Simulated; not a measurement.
AlGaP2 (P-4m2) from a database of computed structures was relaxed with 5 functionals in a plane-wave code, cell and atoms free, the symmetry of the start kept (meshes: PBE 6×6×4, r2SCAN 6×6×4, PBEsol 6×6×4, LDA 6×6×4, HSE06 4×4×4). (Simulation; spin polarisation is off.)

The r2SCAN result:
```cif
data_structure
_symmetry_space_group_name_H-M 'P-4m2'
_symmetry_Int_Tables_number 115
_cell_length_a 3.8679
_cell_length_b 3.8679
_cell_length_c 5.4587
_cell_angle_alpha 90.000
_cell_angle_beta 90.000
_cell_angle_gamma 90.000
_cell_volume 81.67
loop_
_atom_site_label
_atom_site_type_symbol
_atom_site_symmetry_multiplicity
_atom_site_Wyckoff_symbol
_atom_site_fract_x
_atom_site_fract_y
_atom_site_fract_z
_atom_site_occupancy
Al1 Al 1 c 0.50000 0.50000 0.50000 1
Ga1 Ga 1 a 0.00000 0.00000 0.00000 1
P1 P 2 g 0.00000 0.50000 0.25019 1
```

Space group P-4m2 (No. 115), tetragonal; conventional cell a = 3.868 Å, c = 5.459 Å, 20.42 Å³ an atom. Al is surrounded by 4 P at 2.37 Å; Ga is surrounded by 4 P at 2.37 Å; P is surrounded by 2 Al at 2.37 Å and 2 Ga at 2.37 Å.

Problem. What lattice does PBE give?

Solution. a = 3.898 Å, c = 5.497 Å; the volume differs by +2.3 % from r2SCAN's. Al has 4 P at 2.38 Å; Ga has 4 P at 2.39 Å; P has 2 Al at 2.38 Å and 2 Ga at 2.39 Å.

Problem. What lattice does HSE06 give?

Solution. a = 3.885 Å, c = 5.434 Å; the volume differs by +0.4 % from r2SCAN's. Al is surrounded by 4 P at 2.37 Å; Ga is surrounded by 4 P at 2.37 Å; P is surrounded by 2 Al at 2.37 Å and 2 Ga at 2.37 Å.

Problem. Held at the r2SCAN cell, what mean stress do LDA and PBE find, and does its sign point to their own minimum?

Solution. Yes. LDA -2.42 GPa, and its relaxed volume is -2.8 % from r2SCAN's; PBE +1.91 GPa, and its relaxed volume is +2.3 % from r2SCAN's. Compression counts positive, so a positive stress asks for a larger cell.

Wall times with 4 atoms in the input: LDA single point, 7.4 s; PBE band structure, 12 s; PBEsol relaxation, 15 s; LDA relaxation, 18 s; PBE relaxation, 27 s; r2SCAN relaxation, 36 s; HSE06 relaxation, 2.5 min. They ran on 2 threads of Arm Neoverse N1 or Intel Xeon Platinum 8488C (Sapphire Rapids). Launch command: `dft run input.yaml --threads 2 --pin off --max-ram 2211MiB --backend cpu --events-out ev --progress --plain --runs-dir out`. Each time covers all that its run computed. The hosts were shared with other jobs. The program was a development build.
